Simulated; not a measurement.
# What a change of settings does to a run on MnSe

The cell comes from COD entry 1010117, which wasn't checked; take it as a given geometry. It is an old determination, and later ones may differ. The listed cell was then made from it by scaling, straining or moving an atom.

First run: DFT, PBE, all-electron LAPW, scalar-relativistic.

Command: `dft run input.yaml --threads 1 --pin off --max-ram 3072MiB --backend cpu --events-out ev --progress --plain --runs-dir out` The run took 2.6 min on 1 thread of Arm Neoverse V1 (shared host).

```yaml
crystal:
  lattice:
    - [0.0, 2.9482938651, 2.9482938651]
    - [2.9482938651, 0.0, 2.9482938651]
    - [2.9482938651, 2.9482938651, 0.0]
  atoms:
    - { symbol: Mn, position: [0.0, 0.0, 0.0], spin: 4.0 }
    - { symbol: Se, position: [0.25, 0.25, 0.25] }
magnetization:
  spin_polarized: true
kpoints:
  mp_grid: { grid: [10, 10, 10] }
scf:
  occupations: { method: fermi_dirac, width: 0.05 }
hamiltonian:
  xc: pbe
  pseudopotentials: { kind: all_electron, lapw: { basis_error: 0.001 } }
output:
  forces: true
  stress: true
relax:
  f_tol: 0.005
  max_steps: 80
  cell: {}
```

Result: converged; relaxed volume 26.092 Å³/atom; moment 4.98 μB; 28 SCF iterations in all.

The input is then changed:

```diff
@@ -10,7 +10,7 @@
   spin_polarized: true
 kpoints:
-  mp_grid: { grid: [10, 10, 10] }
+  mp_grid: { grid: [5, 5, 5] }
 scf:
-  occupations: { method: fermi_dirac, width: 0.05 }
+  occupations: { method: fermi_dirac, width: 0.01 }
 hamiltonian:
   xc: pbe
@@ -23,3 +23,5 @@
   max_steps: 80
   cell: {}
+basis:
+  xc_grid: 4
```

Problem. Predict the outcome of the changed run.

Solution. It converged; energy at zero smearing +3.5 meV/atom from the first run; relaxed volume 26.204 Å³/atom; moment 5.00 μB; 30 SCF iterations in all.
